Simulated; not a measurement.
**GdPd3: energy of spin spirals**

Aim: the energy of flat spin spirals in GdPd3 along Γ to M, by the generalised Bloch theorem, without spin-orbit coupling. The runs shown use PAW.

Program: an electronic-structure code. Level of theory: DFT, PBE, PAW with the program's default frozen-core files, scalar-relativistic. These are calculated values, not measurements.

1 further run of the same task is left out (it didn't finish).

## Step 1: Starting point

Symmetry: Pm-3m, No. 221, cubic system. Conventional cell: a = 4.080 Å, b = 4.080 Å, c = 4.080 Å, α = 90.00°, β = 90.00°, γ = 90.00°. Gd (site symmetry m-3m) has 12 Pd at 2.88 Å as nearest neighbours. Pd (site symmetry 4/mmm) is surrounded by 4 Gd at 2.88 Å and 8 Pd at 2.88 Å.

Structure file:

```cif
data_structure
_symmetry_space_group_name_H-M 'P 1'
_symmetry_Int_Tables_number 1
_cell_length_a 4.0800
_cell_length_b 4.0800
_cell_length_c 4.0800
_cell_angle_alpha 90.000
_cell_angle_beta 90.000
_cell_angle_gamma 90.000
_cell_volume 67.92
loop_
_atom_site_label
_atom_site_type_symbol
_atom_site_fract_x
_atom_site_fract_y
_atom_site_fract_z
_atom_site_occupancy
Gd1 Gd 0.00000 0.00000 0.00000 1
Pd1 Pd 0.00000 0.50000 0.50000 1
Pd2 Pd 0.50000 0.00000 0.50000 1
Pd3 Pd 0.50000 0.50000 0.00000 1
```

Atoms are numbered in the order of the input: Gd1, Pd2, Pd3, Pd4.

## Step 2: Free moments from the typed start, PAW

input.yaml reads:

```yaml
crystal:
  lattice:
    - [4.08, 0.0, 0.0]
    - [0.0, 4.08, 0.0]
    - [0.0, 0.0, 4.08]
  atoms:
    - { symbol: Gd, position: [0.0, 0.0, 0.0], spin: 7.0 }
    - { symbol: Pd, position: [0.0, 0.5, 0.5] }
    - { symbol: Pd, position: [0.5, 0.0, 0.5] }
    - { symbol: Pd, position: [0.5, 0.5, 0.0] }
magnetization:
  spin_polarized: true
kpoints:
  mp_grid: { grid: [8, 8, 8] }
scf:
  occupations: { method: fermi_dirac, width: 0.05 }
hamiltonian:
  xc: pbe
  pseudopotentials: { kind: paw }
output:
  forces: true
  stress: true
  eigenvalues: true
```

The run is started by

```bash
$ dft run input.yaml --threads 2 --pin off --max-ram 6144MiB --backend cpu --events-out ev --progress --plain --runs-dir out
```

The log of the run, cut to the lines that bear on the results:

```text
[...]
Pseudopotentials: kind: paw
Pseudopotential: Gd, paw, valence charge 18, recommended cutoff 420 eV (normal)
Pseudopotential: Pd, paw, valence charge 18, recommended cutoff 420 eV (normal)
Functional definition: PBE
[...]
Crystal: 4 atoms, lattice volume = 67.917 Å³
Basis set: ecut = 420 eV, 1357 PW (Γ), exchange–correlation on 60×60×60 points (8 copies of the dense FFT grid, shifted against one another)
Bands: 48, of which v1, the nominal top of the filled ones, is band 36 counted from 1 (35 counted from 0)
Symmetry: 48 space group operations
Space group: Pm-3m (ITA 221), of the structure as read, at distance tolerance 4.1e-5 Å
Magnetic group: BNS 221.92 (UNI 1594), of the structure as read, at distance tolerance 4.1e-5 Å
k-points: 35 of 512
[...]
Starting moments: Σ|m| = 7 μB on 1 of 4 sites
[...]
SCF iter   1: F=—  HF=-30271.040441 eV  |F-HF|=—  |Δ(HF+E_count)|=         —  Δρ=1.71e-1 (↑1.71e-1 ↓1.70e-1)  dr2=1.33e2  dr2_m=1.86e-2  M=7.028 μB ∫|m|=7.115 μB  β_m=0.30  ethr=3.10e-3  ⟨swp⟩=6.3  Hψ=11811  notcnv=0
[...]
spin=Collinear: Kerker preconditioning applied to the charge; magnetization (m = ρ↑ − ρ↓) channel mixes plain (no charge-response kernel on spin).
[...]
SCF iter  12: F=-30254.087370 eV  HF=-30254.087370 eV  |F-HF|=1.62e-8  |Δ(HF+E_count)|=   5.52e-9  Δρ=2.75e-6 (↑1.76e-6 ↓2.75e-6)  dr2=2.03e-8  dr2_m=3.72e-10  M=7.016 μB ∫|m|=7.035 μB  ethr=5.27e-11  ⟨swp⟩=9.6  Hψ=13468  notcnv=0
[...]
SCF converged after 12 iterations
Magnetization: 7.0165 μB (39.5082 up, 32.4918 down)
Absolute magnetization: 7.0373 μB (∫|ρ↑−ρ↓|, with the PAW one-centre terms)
Spin contamination: 0.0398 ħ² per cell (⟨S²⟩ above its minimum at these occupations)
Per-site moments (μB) at R_I (Å): [(6.919375779954735, 1.1900607127369596), (0.004435480974743965, 1.1900607127369596), (0.004435480974743985, 1.1900607127369596), (0.004435480974747083, 1.1900607127369596)]
Free energy (F): -30254.087370 eV
[...]
E sigma→0 (E₀):  -30254.081297 eV
Entropy (-TS):   -0.012147 eV (-3.037 meV/atom)
Fermi energy:    18.795165 eV
[...]
--- Forces (eV/Å), atoms counted from 1 ---
  atom   1  Gd    -0.00000000     0.00000000     0.00000000
  atom   2  Pd     0.00000000    -0.00000000    -0.00000000
  atom   3  Pd     0.00000000    -0.00000000    -0.00000000
  atom   4  Pd     0.00000000     0.00000000     0.00000000
[...]
--- Stress (GPa, compression-positive) ---
        6.776090       0.000000       0.000000
        0.000000       6.776090       0.000000
        0.000000       0.000000       6.776090
  P = ⅓ Tr σ = 6.7761 GPa (67.761 kbar)
--- Band table (eV; the first three rows and the last of 70) ---
[...]
```

Wall time 11 s (2 threads of Arm Neoverse V1, shared host); peak memory 0.53 GiB.

Read from it: total moment 7.02 μB; site moments Gd1 6.92, Pd2 0.00, Pd3 0.00, Pd4 0.00 μB; pressure 6.78 GPa; no gap.

## Step 3: Spiral at q = 0, PAW

input.yaml, as its differences from that of step 2:

```diff
@@ -6,3 +6,3 @@
   atoms:
-    - { symbol: Gd, position: [0.0, 0.0, 0.0], spin: 7.0 }
+    - { symbol: Gd, position: [0.0, 0.0, 0.0], spin: 6.9, spin_axis: [1.0, 0.0, 0.0] }
     - { symbol: Pd, position: [0.0, 0.5, 0.5] }
@@ -11,3 +11,4 @@
 magnetization:
-  spin_polarized: true
+  noncollinear: true
+  spin_spiral: { q: [0.0, 0.0, 0.0] }
 kpoints:
@@ -20,4 +21,2 @@
 output:
-  forces: true
-  stress: true
-  eigenvalues: true
+  eigenvalues: false
```

The run is started by

```bash
$ dft run input.yaml --threads 2 --pin off --max-ram 6144MiB --backend cpu --events-out ev --progress --plain --runs-dir out
```

The log of the run, cut to the lines that bear on the results:

```text
settings of this run that can trade accuracy for cost: output.eigenvalues: false. Do not mix this run's numbers with those of runs without the same settings; the input reference describes each key
[...]
[... 4 set-up lines as earlier in the session ...]
[...]
Crystal: 4 atoms, lattice volume = 67.917 Å³
Basis set: ecut = 420 eV, 1357 PW (Γ)
Bands: 88, of which v1, the nominal top of the filled ones, is band 72 counted from 1 (71 counted from 0)
[... 1 set-up line as earlier in the session ...]
k-points: 35 of 512
Spin spiral: q = (0, 0, 0) of the reciprocal vectors; moments are told in the frame that turns with it, a site's in that at the site
[...]
Starting moments: Σ|m| = 6.9 μB on 1 of 4 sites
[...]
SCF converged after 33 iterations
Magnetization: |M| = 7.0165 μB,  M = (+7.0165, +0.0002, +0.0000) μB
Absolute magnetization: 7.0373 μB (∫|m|, with the PAW one-centre terms)
  site 0: m = (+6.9194, +0.0002, +0.0000) μB, |m| = 6.9194 μB  (R = 1.19 Å)
  site 1: m = (+0.0044, +0.0000, +0.0000) μB, |m| = 0.0044 μB  (R = 1.19 Å)
  site 2: m = (+0.0044, +0.0000, +0.0000) μB, |m| = 0.0044 μB  (R = 1.19 Å)
  site 3: m = (+0.0044, +0.0000, +0.0000) μB, |m| = 0.0044 μB  (R = 1.19 Å)
Free energy (F): -30254.087375 eV
[...]
E sigma→0 (E₀):  -30254.081301 eV
Entropy (-TS):   -0.012147 eV (-3.037 meV/atom)
Fermi energy:    18.795126 eV
[...]
settings of this run that can trade accuracy for cost: output.eigenvalues: false. Do not mix this run's numbers with those of runs without the same settings; the input reference describes each key
```

Run time: 2.7 min. Hardware: 2 threads of Arm Neoverse V1, shared host; peak memory 0.69 GiB.

Result: moment of the cell in the turning frame 7.02 μB; moments (x, y, z) Gd1 (6.92, 0.00, 0.00) μB.

## Step 4: Spiral at 0.25 of the way from Γ to M, PAW

input.yaml, as its differences from that of step 3:

```diff
@@ -12,5 +12,5 @@
   noncollinear: true
-  spin_spiral: { q: [0.0, 0.0, 0.0] }
+  spin_spiral: { q: [0.125, 0.125, 0.0] }
 kpoints:
-  mp_grid: { grid: [8, 8, 8] }
+  mp_grid: { grid: [8, 8, 8], shift: [0.5, 0.5, 0.0] }
 scf:
```

The run is started by

```bash
$ dft run input.yaml --threads 2 --pin off --max-ram 6144MiB --backend cpu --events-out ev --progress --plain --runs-dir out
```

The log of the run, cut to the lines that bear on the results:

```text
settings of this run that can trade accuracy for cost: output.eigenvalues: false. Do not mix this run's numbers with those of runs without the same settings; the input reference describes each key
[...]
[... 4 set-up lines as earlier in the session ...]
[...]
Crystal: 4 atoms, lattice volume = 67.917 Å³
Basis set: ecut = 420 eV, 1357 PW (Γ)
Bands: 88, of which v1, the nominal top of the filled ones, is band 72 counted from 1 (71 counted from 0)
Symmetry: 4 space group operations
k-points: 100 of 512
Spin spiral: q = (0.125, 0.125, 0) of the reciprocal vectors; moments are told in the frame that turns with it, a site's in that at the site
[...]
Starting moments: Σ|m| = 6.9 μB on 1 of 4 sites
[...]
SCF converged after 30 iterations
Magnetization: |M| = 7.0259 μB,  M = (+7.0259, -0.0000, +0.0000) μB
Absolute magnetization: 7.0638 μB (∫|m|, with the PAW one-centre terms)
  site 0: m = (+6.9258, -0.0000, +0.0000) μB, |m| = 6.9258 μB  (R = 1.19 Å)
  site 1: m = (+0.0078, -0.0000, +0.0000) μB, |m| = 0.0078 μB  (R = 1.19 Å)
  site 2: m = (+0.0078, -0.0000, +0.0000) μB, |m| = 0.0078 μB  (R = 1.19 Å)
  site 3: m = (+0.0069, -0.0000, +0.0000) μB, |m| = 0.0069 μB  (R = 1.19 Å)
Free energy (F): -30254.089362 eV
[...]
E sigma→0 (E₀):  -30254.083726 eV
Entropy (-TS):   -0.011272 eV (-2.818 meV/atom)
Fermi energy:    18.793201 eV
[...]
settings of this run that can trade accuracy for cost: output.eigenvalues: false. Do not mix this run's numbers with those of runs without the same settings; the input reference describes each key
```

Wall time 8.5 min (2 threads of Arm Neoverse V1, shared host); peak memory 1.1 GiB.

Result: moment of the cell in the turning frame 7.03 μB; moments (x, y, z) Gd1 (6.93, 0.00, 0.00) μB.

## Step 5: Spiral at 0.5 of the way from Γ to M, PAW

input.yaml, as its differences from that of step 4:

```diff
@@ -12,5 +12,5 @@
   noncollinear: true
-  spin_spiral: { q: [0.125, 0.125, 0.0] }
+  spin_spiral: { q: [0.25, 0.25, 0.0] }
 kpoints:
-  mp_grid: { grid: [8, 8, 8], shift: [0.5, 0.5, 0.0] }
+  mp_grid: { grid: [8, 8, 8] }
 scf:
```

The run is started by

```bash
$ dft run input.yaml --threads 2 --pin off --max-ram 6144MiB --backend cpu --events-out ev --progress --plain --runs-dir out
```

The log of the run, cut to the lines that bear on the results:

```text
settings of this run that can trade accuracy for cost: output.eigenvalues: false. Do not mix this run's numbers with those of runs without the same settings; the input reference describes each key
[...]
[... 4 set-up lines as earlier in the session ...]
[...]
Crystal: 4 atoms, lattice volume = 67.917 Å³
Basis set: ecut = 420 eV, 1357 PW (Γ)
Bands: 88, of which v1, the nominal top of the filled ones, is band 72 counted from 1 (71 counted from 0)
[... 1 set-up line as earlier in the session ...]
k-points: 105 of 512
Spin spiral: q = (0.25, 0.25, 0) of the reciprocal vectors; moments are told in the frame that turns with it, a site's in that at the site
[...]
Starting moments: Σ|m| = 6.9 μB on 1 of 4 sites
[...]
SCF converged after 23 iterations
Magnetization: |M| = 6.9536 μB,  M = (+6.9536, +0.0000, +0.0000) μB
Absolute magnetization: 7.0647 μB (∫|m|, with the PAW one-centre terms)
  site 0: m = (+6.9264, +0.0000, +0.0000) μB, |m| = 6.9264 μB  (R = 1.19 Å)
  site 1: m = (+0.0076, +0.0000, +0.0000) μB, |m| = 0.0076 μB  (R = 1.19 Å)
  site 2: m = (+0.0076, +0.0000, +0.0000) μB, |m| = 0.0076 μB  (R = 1.19 Å)
  site 3: m = (+0.0031, -0.0000, +0.0000) μB, |m| = 0.0031 μB  (R = 1.19 Å)
Free energy (F): -30254.090011 eV
[...]
E sigma→0 (E₀):  -30254.084448 eV
Entropy (-TS):   -0.011126 eV (-2.782 meV/atom)
Fermi energy:    18.794811 eV
[...]
settings of this run that can trade accuracy for cost: output.eigenvalues: false. Do not mix this run's numbers with those of runs without the same settings; the input reference describes each key
```

Wall time 7.3 min (2 threads of Arm Neoverse V1, shared host); peak memory 1.2 GiB.

In short: moment of the cell in the turning frame 6.95 μB; moments (x, y, z) Gd1 (6.93, 0.00, 0.00) μB.

(Continued in part 2 of 2.)
